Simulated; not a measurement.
Epitaxial strain in Rh: moduli and critical thickness

Method: DFT r2SCAN, scalar-relativistic, plane waves, PAW. Settings: 500 eV cutoff, 24×24×6 k-mesh, Gaussian smearing of 0.10 eV, no spin polarisation.

Starting point, cell and atoms relaxed:

```
CELL_PARAMETERS angstrom
2.68885 0.00000 0.00000
-1.34442 2.32861 0.00000
0.00000 0.00000 8.77740
ATOMIC_POSITIONS crystal
Rh 0.00000 0.00000 0.00000
Rh 0.33333 0.66667 0.25000
Rh 0.00000 0.00000 0.50000
Rh 0.66667 0.33333 0.75000
```

The a-b plane is strained alike in both directions, as on a substrate, while c and the atoms relax within the symmetry that the strain leaves. Stress is positive in compression; energies are free energies at the smearing used, per atom. In a metal the modulus and the response of c depend on the k mesh and the smearing, and in simple metals such as Al they can be off by tens of per cent.

| strain (%) | c (Å) | σ in plane (GPa) | ΔE (meV/atom) |
| --- | --- | --- | --- |
| -2.0 | 8.8897 | 13.10 | 21.44 |
| -1.0 | 8.8323 | 6.15 | 5.16 |
| +0.0 | 8.7774 | -0.01 | 0.00 |
| +1.0 | 8.7208 | -5.34 | 4.69 |
| +2.0 | 8.6645 | -9.93 | 17.95 |

**Question.** Get the biaxial modulus twice, from the stresses and from the energies of the innermost pair.

**Answer.** From stress: M = −Δσ/Δε = (6.15 − (-5.34)) / 0.020 = 574 GPa. Two in-plane directions each store σε/2, so the energy density is Mε²: M = (mean ΔE)/(V ε²) = 4.92 meV / (13.739 Å³ × 0.010²) × 0.16022 GPa Å³/meV = 574 GPa. The two agree.

**Question.** How well does Mε², with M from the stresses, predict the outermost points?

**Answer.** 19.7 meV predicted against 21.4 computed at -2.0 %; 19.7 meV predicted against 18.0 computed at +2.0 %. Compression costs more than stretching, the usual sign of bonds that stiffen as they shorten.

**Question.** How does c respond, and up to what thickness can a film with 1 % or 2 % misfit stay coherent on a thick substrate?

**Answer.** c answers with ε_c = −0.63 ε. In an isotropic solid that ratio is 2ν/(1 − ν), so ν = r/(2 + r) = 0.24. A film of thickness h stores Mε²h per area, 57.4 mJ/m² per nm at 1 %. The Matthews–Blakeslee balance for pure edge misfit dislocations, h = b/(8πf(1 + ν)) × (ln(h/b) + 1), with b taken as the in-plane vector a = 2.69 Å, solved by iteration, gives 2.9 nm at f = 1 % and 1.0 nm at 2 %. This is an isotropic estimate in which the moduli cancel; the real Burgers vector, glide system, anisotropy and slow kinetics can shift it by a factor of a few, mostly upward.

This form isn't the element's structure at ambient conditions.

Cost: 5 runs of about 15 core-minutes in all, on Intel Xeon Platinum 8259CL (Skylake/Cascade Lake) (shared hosts).